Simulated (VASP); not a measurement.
The system is MnCrAs.

```
As Mn Cr
1.0
     3.57799    0.00000    0.00000
     0.00000    3.57799    0.00000
     0.00000    0.00000    6.12627
As Mn Cr
2 2 2
Direct
  0.50000 0.00000 0.72806
  0.00000 0.50000 0.27194
  0.50000 0.50000 0.00000
  0.00000 0.00000 0.00000
  0.50000 0.00000 0.33471
  0.00000 0.50000 0.66529
```

The cell comes from a database or a generator and needn't be the stable form of this composition.

Base run:

```yaml
Program: VASP 6.6.1
Functional: PBE
Potentials_or_basis: VASP PAW PBE potentials, release 64 (As, Mn_pv, Cr_pv)
Cutoff: 520 eV
k_mesh: 8 × 8 × 5
Occupations: fermi-dirac, width 0.05 eV
Spin: collinear spin, ferromagnetic start
Starting_moments: "[0.0, 0.0, 4.0, 4.0, 3.0, 3.0] μB"
```

Its results: net moment 5.84 μB per cell.

Q: The run is repeated on the same cell with these changes: occupations from fermi-dirac, width 0.05 eV to gaussian, width 0.015 eV. What comes out?

A: Net moment 5.56 μB per cell; site moments As -0.07; Mn +1.59; Cr +1.22 μB.

Caveats: only a ferromagnetic start was run, and an antiferromagnetic order may lie lower in energy.

Wall times with 6 atoms in the input: PBE single point, 4.7 min; PBE band structure, 11 min. They ran on one MPI rank of AMD EPYC 9R45 (Zen 5). Launch command: `mpirun -np 1 vasp_std > vasp.out`. The times give a sense of scale, and aren't a controlled comparison. The hosts were shared, so the times are rough.
